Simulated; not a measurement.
input.yaml

```yaml
crystal:
  lattice:
    - [1.7674278963, 1.0204249717, 9.1954482573]
    - [-1.7674278963, 1.0204249717, 9.1954482573]
    - [0.0, -2.0408499435, 9.1954482573]
  atoms:
    - { symbol: Sc, position: [0.2204456794, 0.2204456794, 0.2204456794] }
    - { symbol: Sc, position: [0.7795543206, 0.7795543206, 0.7795543206] }
    - { symbol: Cl, position: [0.3955918901, 0.3955918901, 0.3955918901] }
    - { symbol: Cl, position: [0.6044081099, 0.6044081099, 0.6044081099] }
basis:
  ecutwfc: 420
kpoints:
  mp_grid: { grid: [15, 15, 15] }
hamiltonian:
  xc: pbe
scf:
  occupations: { method: gaussian, width: 0.1 }
output:
  forces: true
  stress: true
  eigenvalues: true
  populations: true
```

It can be run as
```bash
dft run input.yaml --threads 1 --pin off --backend cpu --events-out ev --progress --plain --runs-dir out  # memory cap (--max-ram) not shown
```

Method: DFT PBE, scalar-relativistic, plane waves, PAW.

From the run's log, abridged (final results; tables in files aren't shown):

```
SCF 1 converged in 8 iterations: F = -6435.779883 eV  dr2 = 6.38e-9
SCF converged after 8 iterations
Free energy (F): -6435.779883 eV
Harris-Foulkes:  -6435.779883 eV  (|F-HF|=7.47e-9)
Internal energy: -6435.746735 eV  (E = F + TS)
E sigma→0 (E₀):  -6435.763309 eV
Entropy (-TS):   -0.033149 eV (-8.287 meV/atom)
Fermi energy:    7.331535 eV
--- Per-component energies (eV) ---
  E_band       = -425.514862
  E_kinetic    = 847.795477
  E_local      = -2726.114119  (includes V_loc(G=0)·N_el)
  E_nonlocal   = 222.239730
  E_hartree    = 980.144268
  E_xc         = -424.114678
  E_vxc        = -504.002300  (∫ρ·V_xc dr)
  E_paw        = -3229.598055  (= ΣΔE_a)
  E_vpaw       = -225.723793  (= ΣTr[D̂ρ^β])
  E_aug_tail   = 0.000201  (compensation charges beyond the density's cutoff)
  E_ewald      = -2106.099559
  E_smearing   = -0.033149  (= −TS)
--- Forces (eV/Å), atoms counted from 1 ---
  atom   1  Sc     0.00000000     0.00000000    -2.14828616
  atom   2  Sc     0.00000000     0.00000000     2.14828616
  atom   3  Cl     0.00000000     0.00000000    -1.12003252
  atom   4  Cl     0.00000000     0.00000000     1.12003252
--- Stress (GPa, compression-positive) ---
        3.384648       0.000000       0.000000
        0.000000       3.384648       0.000000
        0.000000       0.000000       0.605682
  P = ⅓ Tr σ = 2.4583 GPa (24.583 kbar)
--- Band table (eV; the first three rows and the last of 344) ---
  k-point 0: bands = ["-42.7212", "-42.7137", "-21.4431", "-21.3767", "-21.2820", "-21.2820", "-21.2734", "-21.2734", "-10.5449", "-10.4500", "0.4669", "1.2086", "2.0981", "2.0981", "2.1395", "2.1395", "5.2791", "7.9968", "8.5303", "8.5478", "8.5478", "8.8007"]
  k-point 1: bands = ["-42.7204", "-42.7131", "-21.4407", "-21.3770", "-21.2885", "-21.2839", "-21.2813", "-21.2749", "-10.5267", "-10.4338", "0.5051", "1.2345", "1.9928", "2.0207", "2.0814", "2.1258", "5.3563", "7.9194", "8.4125", "8.5507", "8.5783", "8.7702"]
  k-point 2: bands = ["-42.7182", "-42.7113", "-21.4338", "-21.3789", "-21.3069", "-21.3025", "-21.2890", "-21.2792", "-10.4747", "-10.3880", "0.6116", "1.3051", "1.7018", "1.7309", "2.0350", "2.0862", "5.5417", "7.7299", "8.1773", "8.5496", "8.5847", "8.7710"]
  k-point 343: bands = ["-42.7204", "-42.7131", "-21.4406", "-21.3771", "-21.2885", "-21.2838", "-21.2813", "-21.2749", "-10.5192", "-10.4415", "0.6239", "1.0652", "1.9938", "2.0263", "2.0924", "2.1147", "5.5549", "7.6746", "8.3959", "8.5360", "8.6430", "8.7682"]
--- Löwdin populations: 4 sites ---
  site symbol q [e]
     0     Sc     10.5365
     1     Sc     10.5365
     2     Cl      7.2665
     3     Cl      7.2665
  spilling = 0.010943 (of n_electrons = 36.000000)
```

The run converged.

The cell holds layers, and where no dispersion correction was added their binding is poorly described.

Timing: the PBE single point behind this (4 atoms in its input) took 36 s of wall time on one thread (processor not recorded). The program was a development build.
